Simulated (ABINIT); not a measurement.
This ABINIT 10.8.3 (patched build) run on HfS2 needs a look.

The input run.abi:

```
# Pseudopotentials
pp_dirpath "./"
pseudos "Hf.GGA_PBE-JTH.xml, S.GGA_PBE-JTH.xml"

# Structure
acell 6.8779684858 6.8779684858 11.4433545989
rprim
     1.0000000000     0.0000000000     0.0000000000
    -0.5000000000     0.8660254038     0.0000000000
     0.0000000000     0.0000000000     1.0000000000
ntypat 2
znucl 72 16
natom 3
typat 1 2 2
xcart
     0.0000000000     0.0000000000     0.0000000000
    -0.0000000002     2.1013610942     1.4294031071
     1.8198320902     1.0506805469     4.6261593629 Angstrom

# Plane-wave basis
pawecutdg 46.0
pawxcdev 0

# k points
kptopt 1
ngkpt 8 8 5
nshiftk 1
shiftk 0.0 0.0 0.0

# Exchange and correlation
ixc 11

# Bands and occupations
nband 16
occopt 3
tsmear 0.00183747

# SCF cycle
nstep 75
tolvrs 1.0e-9

# Output
iomode 3
prtwf 0
prtden 0
prteig 0
prtebands 0
enunit 1

# Other
ecutt 24.0
```

Potentials or basis: JTH PAW PBE v2.0.

Run with:

```console
$ abinit run.abi > log 2>&1
```

run.abo:

```text
.Version 10.8.3 of ABINIT
 Symmetries : space group P-3 m 1 (#164); Bravais hP (primitive hexag.)
================================================================================
 Values of the parameters that define the memory need of the present run
     intxc =       0    ionmov =       0      iscf =      17    lmnmax =      18
     lnmax =       6     mgfft =      40  mpssoang =       3    mqgrid =    3494
     natom =       3  nloc_mem =       2    nspden =       1   nspinor =       1
    nsppol =       1      nsym =      12    n1xccc =       1    ntypat =       2
    occopt =       3   xclevel =       2
       mpw =        1314          nfft =       23040          nkpt =          40
[... 48 lines left out ...]
            znucl       72.00000   16.00000

================================================================================

 chkinp: Checking input parameters for consistency.

--- !ERROR
message: |
    Found token: `ECUTT` in the input file.
    This name is not one of the registered input variable names (see
    Action: check your input file. Perhaps you mistyped the input variable,
    or specified "img", although this was not permitted for this input variable.
...
```

Question: Diagnose the run.

Answer: The input was rejected before any iteration. The input holds a flaw that was put in on purpose: misspelt keyword (ecutt = 24).
